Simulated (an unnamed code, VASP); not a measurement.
# Two plane-wave programs on SnS

File INCAR:

```
SYSTEM = SnS
PREC     = Accurate       ! precision mode
ENCUT    = 520            ! plane-wave cutoff, eV
EDIFF    = 1E-6           ! SCF threshold, eV
ISMEAR   = 0              ! smearing method
SIGMA    = 0.1            ! smearing width, eV
LREAL    = .FALSE.        ! projectors in reciprocal space
LASPH    = .TRUE.         ! aspherical terms in the spheres
NELM     = 60             ! most SCF steps
ALGO     = Normal         ! electronic algorithm
ISIF     = 2              ! what is computed and relaxed
LWAVE    = .FALSE.        ! write WAVECAR
LCHARG   = .TRUE.         ! write CHGCAR
LELF     = .TRUE.         ! ELF
LVHAR    = .TRUE.       
NBANDS   = 17             ! bands
```

KPOINTS

```
Automatic mesh
0
G
  6 6 6
  0 0 0
```

POSCAR

```
SnS
1.0
    0.0000000000      2.9000000000      2.9000000000
    2.9000000000      0.0000000000      2.9000000000
    2.9000000000      2.9000000000      0.0000000000
Sn S
1 1
Direct
    0.5000000000      0.5000000000      0.5000000000
    0.0000000000      0.0000000000      0.0000000000
```

Input for the unnamed code:

```yaml
crystal:
  lattice:
    - [0.0, 2.9, 2.9]
    - [2.9, 0.0, 2.9]
    - [2.9, 2.9, 0.0]
  atoms:
    - { symbol: Sn, position: [0.5, 0.5, 0.5] }
    - { symbol: S, position: [0.0, 0.0, 0.0] }
basis:
  ecutwfc: 420
kpoints:
  mp_grid: { grid: [6, 6, 6] }
hamiltonian:
  xc: lda
scf:
  occupations: { method: gaussian, width: 0.1 }
output:
  forces: true
  stress: true
  eigenvalues: true
```

Measurements of this composition are mostly on another form, of space group No. 62.

Alike in both runs: task single point; functional LDA; k mesh 6 × 6 × 6; occupations gaussian, width 0.1 eV; no spin polarisation.

```csv
,VASP,unnamed code
version,VASP 6.6.1,unnamed code
potentials or method,"VASP PAW LDA potentials, release 64 (Sn_d, S)","scalar-relativistic, plane waves, PAW"
plane-wave cutoff (eV),520,420
valence electrons in the cell,20,20
```

```csv
,VASP,unnamed code,unnamed code less VASP
gap on the k mesh at the Fermi level (eV),0.69,0.67,-0.021
least direct gap on the mesh (eV),0.69,0.67,-0.021
pressure (GPa),-3.7,-3.7,-0.03
```

Caveats: spin-orbit coupling is left out, which moves the levels of the heavy elements. A k mesh can miss the band edges.

How long it took:

|  | unnamed code | VASP |
| --- | --- | --- |
| wall time | 0.72 s | not given |
| run on | 1 thread | 1 core |
| processor | Arm Neoverse V2 | Intel Xeon Platinum 8259CL (Skylake/Cascade Lake) |
| launch command | `dft run input.yaml --threads 1 --pin off --max-ram 3072MiB --backend cpu --events-out ev --progress --plain --runs-dir out` | `mpirun -np 1 vasp_std > vasp.out` |

Each run was timed once on a shared host, so it is rough. A run may also have computed things that aren't shown. The unnamed code was a development build. These times show the scale of the cost.
